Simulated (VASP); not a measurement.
CuPd (Skaergaardite):

```
CELL_PARAMETERS angstrom
2.98800 0.00000 0.00000
0.00000 2.98800 0.00000
0.00000 0.00000 2.98800
ATOMIC_POSITIONS crystal
Pd 0.50000 0.50000 0.50000
Cu 0.00000 0.00000 0.00000
```

* Program: VASP 6.6.1
* Task: relaxation of cell and atoms
* Functional: PBE
* Potentials or basis: VASP PAW PBE potentials, release 64 (Pd, Cu_pv)
* Cutoff: 600 eV
* k mesh: 9 × 9 × 9
* Occupations: fermi-dirac, width 0.05 eV
* Spin: no spin polarisation

At the start: pressure 3.9 GPa; volume 13.34 Å³/atom.

Problem. Where does the relaxation end?

Solution. Over 3 steps the energy falls by 3.6 meV/atom and the volume is 13.65 Å³/atom (+2.3 %); space group Pm-3m (No. 221, to 0.05 Å).

Step by step:
| step | energy change (eV) | largest force (eV/Å) | pressure (GPa) | volume (Å³) |
| --- | --- | --- | --- | --- |
| 1 | 0.0000 | 0.0000 | 3.92 | 26.68 |
| 2 | 0.0005 | 0.0000 | -3.69 | 27.96 |
| 3 | -0.0072 | 0.0000 | 0.06 | 27.30 |

Final structure:
```
Pd Cu
1.0
     3.01090    0.00000    0.00000
     0.00000    3.01090    0.00000
     0.00000    0.00000    3.01090
Pd Cu
1 1
Direct
  0.50000 0.50000 0.50000
  0.00000 0.00000 0.00000
```

Run time: the PBE cell relaxation behind this (2 atoms in its input) took 22 s of wall time on one MPI rank of Intel Xeon Platinum 8488C (Sapphire Rapids). Command: `mpirun -np 1 vasp_std > vasp.out`. The host was shared with other jobs.
